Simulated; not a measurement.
# Sensitivity of the gradients in ZrO2 with Gd replacing Zr to the input

Cell: a supercell of ZrO2 (fluorite type, Fm-3m) built from a COD entry (the entry's cell lengths or inner coordinates differ somewhat from later room-temperature determinations), with all atoms left at the host's positions.

Space group Fm-3m (No. 225); a = 10.1400 Å.

| site | Wyckoff | site symmetry | x | y | z |
| --- | --- | --- | --- | --- | --- |
| Gd | 4a | m-3m | 0.0000 | 0.0000 | 0.0000 |
| Zr2 | 24d | m.mm | 0.2500 | 0.2500 | 0.0000 |
| Zr8 | 4b | m-3m | 0.5000 | 0.5000 | 0.5000 |
| O9 | 32f | .3m | 0.1250 | 0.1250 | 0.1250 |
| O12 | 32f | .3m | 0.6250 | 0.3750 | 0.3750 |

One atom of each set is listed; the run and its k-mesh use a cell of 24 atoms with edges of 7.17, 7.17, 7.17 Å.

Reference run. Method: Kohn–Sham DFT, PBE, plane waves and PAW, scalar-relativistic, collinear spin, 420 eV cutoff, Γ-centred 3×3×3 k-points, Fermi–Dirac smearing 0.01 eV, cell charge -1. Start moments as typed (μB): 7 on each Gd, none on the rest.

(1) The input is changed as follows: `kpoints.mp_grid.grid`: [3, 3, 3] → [1, 1, 1]; `scf.algorithm`: not typed → density_mixing. What happens to V_zz (10²¹ V/m²) and η?

Answers

(1) 

```
site  V_zz reference  η reference  V_zz changed  η changed
  Gd            0.00            –          0.00          –
 Zr2            1.27         0.27          1.22       0.03
  O9           -1.92         0.00         -2.36       0.00
 O12           -0.28         0.00         -0.16       0.00
```

The largest change of V_zz is on O9, from -1.92 to -2.36. In per cent, |V_zz| changes by -4 on Zr, +23 on O (all sites that start above 0.5). Where |V_zz| stays above 0.1, η moves most on Zr2, from 0.27 to 0.03. Other sites without a gradient aren't listed. Its pressure is 15 GPa, against 10 GPa in the reference run. SCF iterations: 11 and 11. In the changed run the k-mesh is coarser than the standard one, so its values aren't converged ones.

On the reference run: The defect repeats with the cell of 24 atoms, so it feels its images: sites between two images don't show the values beside a lone defect, and zeros or small values of η there can come from the images' arrangement. This high-symmetry form of ZrO2 is unstable when cold, to shifts of the oxygen columns, towards the tetragonal form. The symmetry of the cell holds that distortion back, wholly or in part, and it would change the field gradients, the more the larger the distortion. A uniform background compensates the cell's charge. Without spin–orbit coupling the gradients at and beside Gd can be off by some per cent, at some sites by more. The cell keeps the host's lattice, where the PBE pressure is 10 GPa (in a charged cell this depends on the convention for the mean potential). The neighbours have not yet relaxed around the defect (largest force 2.3 eV/Å), so a real crystal will differ.

Timing: of two timed runs behind this (inputs of 24 atoms), the shorter needed 15 s of wall time and the longer 52 s, on one thread of Arm Neoverse V1. Launch command: `dft run input.yaml --threads 1 --pin off --max-ram 3072MiB --backend cpu --events-out ev --progress --plain --runs-dir out`. The machines were shared, so the times are rough. The program was a development build.
